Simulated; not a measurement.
# SbPt: experiment and calculation

**Measured values to compare with.**

A printed reference work, textbook reports, for a bulk crystal of SbPt: lattice constant a 4.13 Å.

The runs below are set against these values where they give the same quantity.

Theory: DFT PBE, scalar-relativistic, plane waves, PAW.

Settings: cutoff 420 eV, Γ-centred mesh 12×12×8 on the computed 4-atom cell, Gaussian smearing of 0.10 eV; no spin polarisation.

Relaxed structure, symmetry kept:

```cif
data_structure
_symmetry_space_group_name_H-M 'P 1'
_symmetry_Int_Tables_number 1
_cell_length_a 4.2275
_cell_length_b 4.2275
_cell_length_c 5.5473
_cell_angle_alpha 90.000
_cell_angle_beta 90.000
_cell_angle_gamma 120.000
_cell_volume 85.86
loop_
_atom_site_label
_atom_site_type_symbol
_atom_site_fract_x
_atom_site_fract_y
_atom_site_fract_z
_atom_site_occupancy
Sb1 Sb 0.33333 0.66667 0.25000 1
Sb2 Sb 0.66667 0.33333 0.75000 1
Pt1 Pt 0.00000 0.00000 0.00000 1
Pt2 Pt 0.00000 0.00000 0.50000 1
```

| Quantity | Value |
| --- | --- |
| Space group | P6_3/mmc (No. 194) |
| Volume per atom | 21.46 Å³ |
| Formation energy from the elements' standard states (uncorrected) | -0.401 eV/atom |
| Kohn–Sham band gap | none (metal) |
| Density of states at the Fermi level | 1.97 states/eV per cell |
| Löwdin character within 0.5 eV of the Fermi level | Sb 5p 46 %, Pt 5d 38 %, Sb 5s 9 %, unprojected 4 % |
| Bader charges (e) | Sb (2 in the cell) 0.69, Pt (2 in the cell) -0.69 |

Spin-orbit coupling is left out, which matters for the bands of heavy elements.

A measured lattice constant a of SbPt is 4.13 Å (a printed reference work, textbook); the calculated 4.227 Å misses it by +2.4 %. The measured value has few digits, which limits the comparison. The calculation is for 0 K without zero-point motion.

Cost: 1 run of about 1.1 core-minutes, on Intel Xeon Platinum 8488C (Sapphire Rapids) (shared hosts).